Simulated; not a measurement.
**ZnH2O2: further runs on a relaxed guess**

The task, for ZnH2O2: compute bands, density of states and charges, tighten the relaxation, test it by its phonons, locate the band edges and the effective masses and see how the gap depends on the functional.

Program: an electronic-structure code. Level of theory: DFT PBE, scalar-relativistic, plane waves, PAW, unless a step names another level. These are calculated values, not measurements.

## 1. The structure to begin with

It takes space group P-3m1 (No. 164, trigonal). The conventional cell has a = 3.237 Å, b = 3.237 Å, c = 31.899 Å, α = 90.00°, β = 90.00°, γ = 120.00°. Zn (site symmetry -3m) has 6 O at 2.13 Å as nearest neighbours. Around H (site symmetry 3m) lie 1 O at 0.97 Å. Around O (site symmetry 3m) lie 1 H at 0.97 Å.

Coordinates:

```
Zn H O
1.0
     3.23733    0.00000    0.00000
    -1.61867    2.80361    0.00000
     0.00000    0.00000   31.89854
Zn H O
1 2 2
Direct
  0.00000 0.00000 0.29782
  0.66667 0.33333 0.23527
  0.33333 0.66667 0.36037
  0.33333 0.66667 0.33005
  0.66667 0.33333 0.26559
```

The cell was relaxed beforehand at this level, from a generated guess; it needn't be the stable form of this composition. At a tolerance of 0.02 Å it has layer group p-3m1 (No. 72); it has 1.82 Å²/atom, an uncorrected energy of -1.10 eV/atom over the elements.

Only a and b are periodic; c spans vacuum, so the box's volume, pressure and space group aren't properties of the sheet.

## 2. Static run: bands, density of states and charges

File input.yaml:

```yaml
crystal:
  lattice:
    - [3.2373340503, 0.0, 0.0]
    - [-1.6186670252, 2.8036135281, 0.0]
    - [0.0, 0.0, 31.89854024]
  atoms:
    - { symbol: Zn, position: [0.0, 0.0, 0.297819271] }
    - { symbol: H, position: [0.6666666667, 0.3333333333, 0.2352726104] }
    - { symbol: H, position: [0.3333333333, 0.6666666667, 0.3603659316] }
    - { symbol: O, position: [0.3333333333, 0.6666666667, 0.3300469328] }
    - { symbol: O, position: [0.6666666667, 0.3333333333, 0.2655916092] }
  periodic: [true, true, false]
basis:
  ecutwfc: 420
kpoints:
  mp_grid: { grid: [12, 12, 1] }
  band_path:
    path:
      - [0.0, 0.0, 0.0]
      - [0.5, 0.0, 0.0]
      - [0.33333333, 0.33333333, 0.0]
      - [0.0, 0.0, 0.0]
    npoints: 14
hamiltonian:
  xc: pbe
scf:
  occupations: { method: gaussian, width: 0.02 }
  n_extra_bands: 12
output:
  forces: true
  stress: true
  eigenvalues: true
  populations: true
  dos: { projected: true, de: 0.02, nscf_kmesh: { grid: [18, 18, 1] } }
  bader: true
  write_density: true
  write_potential: true
  elf: true
  volumetric_format: npy
```

Launch:

```bash
$ dft run input.yaml --threads 1 --pin off --max-ram 2048MiB --backend cpu --events-out ev --progress --plain --runs-dir out
```

Output:

```text
Warning: RAYON_NUM_THREADS=1 ignored (pool sized by the plan → 1); use --threads N
scf.n_extra_bands = 12 over 13 filled bands (N_el = 26.0): the run solves 25 bands
Engine: dft, x86_64-unknown-linux-gnu
Pseudopotentials: kind: paw
Pseudopotential: Zn, paw, valence charge 12, recommended cutoff 420 eV (normal), Zn.paw
Pseudopotential: H, paw, valence charge 1, recommended cutoff 420 eV (normal), H.paw
Pseudopotential: O, paw, valence charge 6, recommended cutoff 420 eV (normal), O.paw
Functional definition: PBE
  parameter kappa = 0.804
  parameter beta = 0.06672455060314922
  exchange = pbe_x(kappa = kappa, mu = beta*pi^2/3)
  correlation = pbe_c(beta = beta)
Crystal: 5 atoms, lattice volume = 289.519 Å³
Basis set: ecut = 420 eV, 5771 PW (Γ), exchange–correlation on 48×48×432 points (8 copies of the dense FFT grid, shifted against one another)
Bands: 25, of which v1, the nominal top of the filled ones, is band 13 counted from 1 (12 counted from 0)
Symmetry: 12 space group operations
Space group: P-3m1 (ITA 164), of the structure as read, at distance tolerance 6.6e-5 Å
k-points: 19 of 144
Non-local potential: Zn, projectors of the file, l = 0: 2, l = 1: 2, l = 2: 3, l = 3: 1
Non-local potential: H, projectors of the file, l = 0: 2, l = 1: 1
Non-local potential: O, projectors of the file, l = 0: 2, l = 1: 2, l = 2: 1
PAW form: soft (Blöchl's): semilocal exchange-correlation on the pseudo side does not see the compensation charge
PAW one-centre angular grid: Zn, 590 points (default); XC on 64 Gauss nodes
PAW one-centre angular grid: H, 110 points (default); XC on 64 Gauss nodes
PAW one-centre angular grid: O, 110 points (default); XC on 64 Gauss nodes
Initial density: superposition of atomic densities (neutral atoms: chi_scale 0, normalization atom), corrected by the library's trained network
Initial wavefunctions: pseudopotential atomic-orbital guess
Functional: x = pbe(κ = 0.804, μ = 0.2195149727645171), c = pbe(β = 0.06672455060314922)
SCF iter   1: F=—  HF=-4486.220348 eV  |F-HF|=—  |Δ(HF+E_count)|=         —  Δρ=1.27e-3  dr2=6.01e-3  ethr=1.77e-3  ⟨swp⟩=6.9  Hψ=2632  notcnv=0  defer=19
preconditioner: auto → Resta (q_TF=auto, 1.826 Å⁻¹)  ε∞=1.7  [insulator: Δε(μ)=2.441 eV  Ē_g=13.536 eV  σ=0.020 eV  W_gap=1.00  n_scr=18 (ndim 8)  ℏωp=11.1 eV  f_vac=0.815  D(μ)=0.00/eV (n_scr^D=0)  ε∞_Penn≈1.7  vacuum switching on, ρ_ref=1.3e-2 e/Å³]
SCF iter   2: F=—  HF=-4486.219916 eV  |F-HF|=—  |Δ(HF+E_count)|=   4.32e-4  Δρ=7.16e-4  dr2=1.51e-3  ethr=2.31e-5  ⟨swp⟩=2.9  Hψ=1075  notcnv=0  defer=81
SCF iter   3: F=—  HF=-4486.219462 eV  |F-HF|=—  |Δ(HF+E_count)|=   4.54e-4  Δρ=4.51e-4  dr2=5.91e-4  ethr=5.82e-6  ⟨swp⟩=2.1  Hψ=771  notcnv=0  defer=81
SCF iter   4: F=—  HF=-4486.219305 eV  |F-HF|=—  |Δ(HF+E_count)|=   1.57e-4  Δρ=5.01e-5  dr2=3.96e-6  ethr=2.27e-6  ⟨swp⟩=2.2  Hψ=756  notcnv=0  defer=81
SCF iter   5: F=—  HF=-4486.219313 eV  |F-HF|=—  |Δ(HF+E_count)|=   8.11e-6  Δρ=2.25e-5  dr2=9.95e-7  ethr=1.52e-8  ⟨swp⟩=3.2  Hψ=911  notcnv=0  defer=81
SCF iter   6: F=—  HF=-4486.219314 eV  |F-HF|=—  |Δ(HF+E_count)|=   9.84e-7  Δρ=9.61e-6  dr2=1.94e-7  ethr=3.83e-9  ⟨swp⟩=2.1  Hψ=620  notcnv=0  defer=81
SCF iter   7: F=-4486.219314 eV  HF=-4486.219314 eV  |F-HF|=6.60e-9  |Δ(HF+E_count)|=   3.89e-8  Δρ=1.80e-6  dr2=6.08e-9  ethr=3.85e-10  ⟨swp⟩=19.6  Hψ=4028  notcnv=0
SCF 1 converged in 7 iterations: F = -4486.219314 eV  dr2 = 6.08e-9
NSCF: frozen V_eff on 43 k-points
NSCF: frozen V_eff on 37 k-points
WARN: The output density's exchange-correlation potential varies sharply where the density is thin. Do not read a vacuum level from v_tot or v_xc, or from such a field of the output density. On a cell that repeats whose density bears no net charge and no dipole along the vacuum's axis use v_es (v_loc + v_h of the components); under efield.dipole_correction with no amplitude use v_es + v_field, which holds any external_charges[].barrier, or the levels of the report's work_function block, which leave it out; under a non-zero efield.amplitude the vacuum is tilted and has no level; on a cell that repeats and bears such a dipole with no correction it is tilted too, and efield.dipole_correction with no amplitude gives each side of its ramp a level where efield: is served; in a cell that repeats whose density bears a net charge (total_charge, or a fill off its count) it is curved and has none; of a slab under crystal.periodic whose density bears no net charge use v_es, which has a level on each side, short of where the two are joined; of another it falls or rises all the way out and has none; of a slab beside external_charges read slab_vacuum_level instead, which it has where they leave it neutral. The grid or the basis barely resolves most such structure, and the values can differ between equally converged runs; as a rule a tighter scf.convergence.dr2_threshold does not remove it. Where the density itself ripples (under the LDA too) a higher basis.ecutwfc lessens it. The files hold the spikes' plane waves up to the density's cutoff. Files: v_tot_of_output_density and the like, and their columns of v_z.tsv (output.write_potential); v_xc_of_output_density and the like, and their columns of v_comp_z.tsv (output.write_potential_components). Measured: with its Gaussian average of σ = 0.25 Å subtracted twice, the exchange-correlation potential is over 0.1 eV at 8 of the grid points where the equally averaged density (valence and model cores) is under 1e-3 e/Å³, and 0.177 eV at the most among them, at an averaged density of 1.8e-8 e/Å³. The input density's (outcome.potential() and, of a run that writes arrays, v_tot and v_xc) is over 0.1 eV, so measured, at 3 points of its own thin density, 0.110 eV at the most. See output.write_potential in the manual, Limitations
SCF converged after 7 iterations
Free energy (F): -4486.219314 eV
Harris-Foulkes:  -4486.219314 eV  (|F-HF|=6.60e-9)
Internal energy: -4486.219314 eV  (E = F + TS)
E sigma→0 (E₀):  -4486.219314 eV
Fermi energy:    -2.825839 eV
--- Per-component energies (eV) ---
  E_band       = -252.848504
  E_kinetic    = 508.562677
  E_local      = -48770.683033  (includes V_loc(G=0)·N_el)
  E_nonlocal   = 722.169463
  E_hartree    = 24015.081504
  E_xc         = -299.990963
  E_vxc        = -259.953035  (∫ρ·V_xc dr)
  E_paw        = -2153.236865  (= ΣΔE_a)
  E_vpaw       = -483.112499  (= ΣTr[D̂ρ^β])
  E_aug_tail   = 0.001898  (compensation charges beyond the density's cutoff)
  E_ewald      = 21491.876005
  E_smearing   = -0.000000  (= −TS)
  E_closure    = -0.000000  (closes the sum)
  Σ components = -4486.219314   (vs F -4486.219314, Δ=0.00e0)
--- Forces (eV/Å), atoms counted from 1 ---
  atom   1  Zn     0.00000000     0.00000000     0.00000000
  atom   2  H      0.00000000     0.00000000     0.00000313
  atom   3  H     -0.00000000    -0.00000000    -0.00000313
  atom   4  O     -0.00000000     0.00000000    -0.00025994
  atom   5  O      0.00000000    -0.00000000     0.00025994
  max |Σ_I F_I| component: 4.63e-18 eV/Å
--- 2D stress c σ (N/m, compression-positive) ---
       -0.007815      -0.000000       0.000000
       -0.000000      -0.007815      -0.000000
        0.000000       0.000000       0.000000
  P = ½ c Tr σ = -0.0078 N/m
--- Band table (eV; the first three rows and the last of 19) ---
  k-point 0: bands = ["-22.6808", "-22.0694", "-11.4550", "-8.8752", "-8.6698", "-8.6698", "-7.7205", "-7.7205", "-7.5099", "-4.9753", "-4.9753", "-4.0090", "-4.0090", "-1.6428 (-1.6428°)", "-0.8878 (-0.8879°)", "0.1345", "0.2636", "0.7234", "1.0881", "1.6400", "2.2200", "2.8277", "3.3097", "4.3140", "4.4432"]
  k-point 1: bands = ["-22.6495", "-22.0609", "-11.4023", "-9.1672", "-8.6446", "-8.3423", "-7.7472", "-7.7348", "-7.5261", "-5.2313", "-5.0263", "-4.1815", "-4.0202", "-1.4043 (-1.4043°)", "-0.7529 (-0.7529°)", "0.2801", "0.3975", "0.8780", "1.2264", "1.7823", "2.3761", "2.9493", "3.5042", "4.4238", "4.5895"]
  k-point 2: bands = ["-22.5618", "-22.0389", "-11.2510", "-9.4835", "-8.5775", "-7.9327", "-7.8402", "-7.7647", "-7.5663", "-5.7752", "-5.1829", "-4.6242", "-4.0378", "-0.8291 (-0.8291°)", "-0.3745 (-0.3746°)", "0.7049", "0.7951", "1.3270", "1.6283", "2.1950", "2.8077", "3.2987", "4.0353", "4.7443", "5.0227"]
  k-point 18: bands = ["-22.0253", "-22.0253", "-10.0965", "-10.0965", "-8.4480", "-8.4480", "-8.0606", "-7.6388", "-7.2793", "-7.2793", "-6.1427", "-5.1518", "-5.1518", "3.7970", "3.7970", "4.1683", "5.0267 (5.0267°)", "5.1696 (5.1696°)", "5.2510 (5.2510°)", "5.2510 (5.2510°)", "6.5207", "6.5207", "6.5555", "6.6016", "6.6071"]
  ° read free of the cell's end (the report's vacuum.weakly_bound_levels)
--- Löwdin populations: 5 sites ---
  site symbol       q [e]
     0     Zn     10.5434
     1      H      0.6193
     2      H      0.6193
     3      O      6.9831
     4      O      6.9831
  spilling = 0.009689 (of n_electrons = 26.000000)
--- Bader charges: 5 sites ---
  site symbol  charge [e]  shift [e]
     0     Zn      1.3397     0.0060
     1      H      0.5164     0.0015
     2      H      0.5164     0.0015
     3      O     -1.1863     0.0015
     4      O     -1.1863     0.0015
  estimated error of the sums over rays = 2.0e-4 e
```

Wall time 2.1 min (1 thread of Intel Xeon Platinum 8259CL at 2.50GHz (Skylake/Cascade Lake), shared host); peak memory 0.6 GiB.

Site by site:

```csv
atom,Löwdin electrons,Bader charge (e),Bader volume (Å³)
Zn1,10.54,+1.34,9.8
H2,0.62,+0.52,4.1
H3,0.62,+0.52,4.1
O4,6.98,-1.19,16.1
O5,6.98,-1.19,16.1
```

The Löwdin counts miss 0.25 of the 26 electrons, which the atomic orbitals do not span, so they are no charges.

From bands.tsv, the levels nearest the gap at the path's corners, in eV from the valence-band top:

| point | band 10 | band 11 | band 12 | band 13 | band 14 | band 15 | band 16 | band 17 |
| --- | --- | --- | --- | --- | --- | --- | --- | --- |
| Γ | -0.97 | -0.97 | 0.00 | 0.00 | 2.37 | 3.12 | 4.14 | 4.27 |
| M | -2.73 | -2.08 | -2.07 | 0.00 | 6.50 | 6.68 | 7.67 | 7.78 |
| K | -3.27 | -2.13 | -1.14 | -1.14 | 7.81 | 7.81 | 8.18 | 9.04 |
| Γ | -0.97 | -0.97 | 0.00 | 0.00 | 2.37 | 3.12 | 4.14 | 4.27 |

Highest filled and lowest empty level along the path:

```
distance (1/Å)  highest filled (eV)  lowest empty (eV)
          0.00                 0.00               2.37
          0.32                -0.02               2.99
          0.64                -0.03               4.30
          0.96                -0.01               5.93
          1.21                -0.05               6.54
          1.40                -0.37               6.85
          1.58                -0.82               7.37
          1.77                -1.14               7.81
          2.14                -0.80               5.91
          2.51                -0.34               3.93
          2.88                -0.02               2.60
```

Counts of states by energy window (eV from the valence-band top), total and by projection:

```csv
from,to,total,Zn 3d,H 1s,O 2p
-7,-6,2.34,0.27,0.25,1.59
-6,-5,1.18,0.32,0.12,0.65
-5,-4,3.74,2.62,0.02,1.00
-4,-3,6.54,5.18,0.05,1.06
-3,-2,2.63,0.54,0.03,1.89
-2,-1,2.45,0.44,0.03,1.87
-1,0,2.50,0.51,0.02,1.91
0,1,0.15,0.03,0.00,0.12
1,2,0.00,0.00,0.00,0.00
2,3,0.15,0.00,0.06,0.01
3,4,0.68,0.00,0.23,0.06
4,5,1.49,0.00,0.29,0.08
5,6,2.48,0.00,0.34,0.10
6,7,3.42,0.00,0.44,0.17
7,8,4.15,0.00,0.23,0.23
```

A further 4 or so states lie below the table's range.

Density in a lattice plane of the grid's cell (edges 3.24 and 31.90 Å, at 0.333 of the third edge), which holds H and O.

Ten even steps from '0' (0.00 e/Å³) to '9' (3.34 e/Å³):
```
000000
000000
000000
000000
000000
000000
000000
000000
000000
000000
000000
000000
000000
010000
000393
000000
000000
000000
000000
000000
```
Columns run along the first of these edges and rows up along the second, over one cell in 6 and 20 even steps from the bottom left corner. Atoms in the plane (fractional): H at (0.67, 0.24), O at (0.67, 0.27).

ELF in the same plane.

Values, 12 rows by 6 columns:
```
0.00 0.00 0.00 0.00 0.00 0.00
0.00 0.00 0.00 0.00 0.00 0.00
0.00 0.00 0.00 0.00 0.00 0.00
0.00 0.00 0.00 0.00 0.00 0.00
0.00 0.00 0.00 0.00 0.00 0.00
0.00 0.00 0.00 0.00 0.00 0.00
0.00 0.00 0.00 0.00 0.00 0.00
0.44 0.61 0.44 0.09 0.01 0.08
0.31 0.04 0.32 0.72 0.81 0.72
0.00 0.00 0.00 0.00 0.00 0.00
0.00 0.00 0.00 0.00 0.00 0.00
0.00 0.00 0.00 0.00 0.00 0.00
```
Columns run along the first of these edges and rows up along the second, over one cell in 6 and 12 even steps from the bottom left corner. Atoms in the plane (fractional): H at (0.67, 0.24), O at (0.67, 0.27).

Both are smooth fields of the valence electrons: close to the nuclei they are not physical.

Outside the cores ELF peaks at 0.98 at H; 0.86 beside O, off the lines to its neighbours, 0.6 Å from O.

## 3. Changing settings: symmetry.detect false, dr2_threshold 1.0e-09

File input.yaml:

```yaml
crystal:
  lattice:
    - [3.2373340503, 0.0, 0.0]
    - [-1.6186670252, 2.8036135281, 0.0]
    - [0.0, 0.0, 31.89854024]
  atoms:
    - { symbol: Zn, position: [0.0, 0.0, 0.297819271] }
    - { symbol: H, position: [0.6666666667, 0.3333333333, 0.2352726104] }
    - { symbol: H, position: [0.3333333333, 0.6666666667, 0.3603659316] }
    - { symbol: O, position: [0.3333333333, 0.6666666667, 0.3300469328] }
    - { symbol: O, position: [0.6666666667, 0.3333333333, 0.2655916092] }
  periodic: [true, true, false]
  symmetry: { detect: false }
basis:
  ecutwfc: 420
kpoints:
  mp_grid: { grid: [12, 12, 1] }
hamiltonian:
  xc: pbe
scf:
  occupations: { method: gaussian, width: 0.02 }
  convergence: { dr2_threshold: 1.0e-09 }
output:
  forces: true
  eigenvalues: true
  stress: true
```

Launch:

```bash
$ dft run input.yaml --threads 1 --pin off --max-ram 2048MiB --backend cpu --events-out ev --progress --plain --runs-dir out
```

Output (excerpt; [...] marks lines left out):

```text
Warning: output.stress: scf.convergence.dr2_threshold = 1e-9 eV is looser than the 5e-10 eV advised for a printed stress (1e-10 eV for each atom of the cell: 5). What an SCF threshold leaves in a stress goes as its square root, and in the free energy as the threshold itself, and one [...]
Warning: RAYON_NUM_THREADS=1 ignored (pool sized by the plan → 1); use --threads N
[...]
[... 3 set-up lines as earlier in the session ...]
[...]
  atom   4  O     -0.00000001     0.00000001    -0.00020903
  atom   5  O     -0.00000001     0.00000001     0.00023357
[...]
--- 2D stress c σ (N/m, compression-positive) ---
       -0.007747       0.000000       0.000000
        0.000000      -0.007747       0.000000
        0.000000       0.000000       0.000000
  P = ½ c Tr σ = -0.0077 N/m
--- Band table (eV; the first three rows and the last of 74) ---
  k-point 0: bands = ["-22.6809", "-22.0694", "-11.4551", "-8.8753", "-8.6698", "-8.6698", "-7.7206", "-7.7206", "-7.5100", "-4.9754", "-4.9754", "-4.0091", "-4.0091", "-1.6429 (-1.6429°)", "-0.8882 (-0.8883°)", "0.1327", "0.2620", "0.7225"]
[...]
  ° read free of the cell's end (the report's vacuum.weakly_bound_levels)
```

It took 39 s on 1 thread of Intel Xeon Platinum 8259CL at 2.50GHz (Skylake/Cascade Lake), shared host; peak memory 0.72 GiB.

```csv
run,ending,energy change,gap (eV),force (eV/Å),cycles,time
step 2,converged,0,2.37,0.00,7,2.1 min
variant,converged,0.0 meV/atom,2.37,0.00,9,39 s
```

The changed use of symmetry and convergence setting doesn't alter the result here (within 0.5 meV/atom).

## 4. A stricter relaxation, on the response runs' mesh and smearing

input.yaml: that of step 2 with these lines changed.

```diff
@@ -16,9 +16,2 @@
   mp_grid: { grid: [12, 12, 1] }
-  band_path:
-    path:
-      - [0.0, 0.0, 0.0]
-      - [0.5, 0.0, 0.0]
-      - [0.33333333, 0.33333333, 0.0]
-      - [0.0, 0.0, 0.0]
-    npoints: 14
 hamiltonian:
@@ -26,4 +19,3 @@
 scf:
-  occupations: { method: gaussian, width: 0.02 }
-  n_extra_bands: 12
+  occupations: { method: fixed }
 output:
@@ -32,5 +24,2 @@
   eigenvalues: true
-  populations: true
-  dos: { projected: true, de: 0.02, nscf_kmesh: { grid: [18, 18, 1] } }
-  bader: true
   write_density: true
@@ -39 +28,6 @@
   volumetric_format: npy
+relax:
+  adjacent_minimum: "off"
+  f_tol: 0.001
+  max_steps: 60
+  cell: { stress_2d_tol: 0.005 }
```

Launch:

```bash
$ dft run input.yaml --threads 1 --pin off --max-ram 2048MiB --backend cpu --events-out ev --progress --plain --runs-dir out
```

Output (excerpt; [...] marks lines left out):

```text
Warning: RAYON_NUM_THREADS=1 ignored (pool sized by the plan → 1); use --threads N
[...]
[... 5 set-up lines as earlier in the session ...]
[...]
Crystal: 5 atoms, lattice volume = 289.519 Å³
Basis set: ecut = 420 eV, 5771 PW (Γ), exchange–correlation on 48×48×432 points (8 copies of the dense FFT grid, shifted against one another)
[...]
WARN: The output density's exchange-correlation potential varies sharply where the density is thin. Do not read a vacuum level from v_tot or v_xc, or from such a field of the output density. On a cell that repeats whose density bears no net charge and no dipole along the vacuum's axis use [...]
  cell:  # Å, volume = 289.4952 Å³
    - [3.237203464429049, 2.8866395698324277e-11, -1.0387952365778026e-84]
    - [-1.6186017322395236, 2.8035004374001176, 2.0775904731556047e-84]
    - [-1.023559853284706e-83, 1.772857670440347e-83, 31.89854024]
  atoms:
    - { symbol: Zn, position: [-6.691974046876779e-35, -1.0867693876555155e-35, 0.29781927100000005] }
    - { symbol: H, position: [0.6666666666666667, 0.3333333333333334, 0.2352708411415807] }
    - { symbol: H, position: [0.3333333333333334, 0.6666666666666669, 0.3603677008584194] }
    - { symbol: O, position: [0.3333333333333334, 0.6666666666666669, 0.33004872888628195] }
    - { symbol: O, position: [0.6666666666666667, 0.3333333333333334, 0.2655898131137182] }
```

It took 26 s on 1 thread of Intel Xeon Platinum 8259CL at 2.50GHz (Skylake/Cascade Lake), shared host; peak memory 0.58 GiB.

Step by step:

```csv
step,energy from step 1 (eV/cell),largest force component (eV/Å),area (Å²)
1,0.0000,0.0002,9.076
2,0.0000,0.0003,9.075
3,0.0000,0.0003,9.075
```

Step 1 is the start. The plane-wave basis is chosen anew at step 3, where the geometry repeats and the energy can jump.

```csv
,before,after
a (Å),3.237,3.237
b (Å),3.237,3.237
γ (°),120.0,120.0
area (Å²/atom),1.82,1.82
thickness between outermost nuclei (Å),3.99,3.99
shortest distance (Å),0.967,0.967
layer group,p-3m1 (No. 72),p-3m1 (No. 72)
```

Density in a lattice plane of the grid's cell (edges 3.24 and 31.90 Å, at 0.333 of the third edge), which holds H and O.

Ten even steps from '0' (0.00 e/Å³) to '9' (3.34 e/Å³):
```
000000
000000
000000
000000
000000
000000
000000
000000
000000
000000
000000
000000
000000
010000
000393
000000
000000
000000
000000
000000
```
Columns run along the first of these edges and rows up along the second, over one cell in 6 and 20 even steps from the bottom left corner. Atoms in the plane (fractional): H at (0.67, 0.24), O at (0.67, 0.27).

ELF in the same plane.

Values, 12 rows by 6 columns:
```
0.00 0.00 0.00 0.00 0.00 0.00
0.00 0.00 0.00 0.00 0.00 0.00
0.00 0.00 0.00 0.00 0.00 0.00
0.00 0.00 0.00 0.00 0.00 0.00
0.00 0.00 0.00 0.00 0.00 0.00
0.00 0.00 0.00 0.00 0.00 0.00
0.00 0.00 0.00 0.00 0.00 0.00
0.44 0.61 0.44 0.09 0.01 0.08
0.32 0.04 0.32 0.72 0.81 0.72
0.00 0.00 0.00 0.00 0.00 0.00
0.00 0.00 0.00 0.00 0.00 0.00
0.00 0.00 0.00 0.00 0.00 0.00
```
Columns run along the first of these edges and rows up along the second, over one cell in 6 and 12 even steps from the bottom left corner. Atoms in the plane (fractional): H at (0.67, 0.24), O at (0.67, 0.27).

Both are smooth fields of the valence electrons: close to the nuclei they are not physical.

Outside the cores ELF peaks at 0.98 at H; 0.86 beside O, off the lines to its neighbours, 0.6 Å from O.

[end of part 1 of 3]
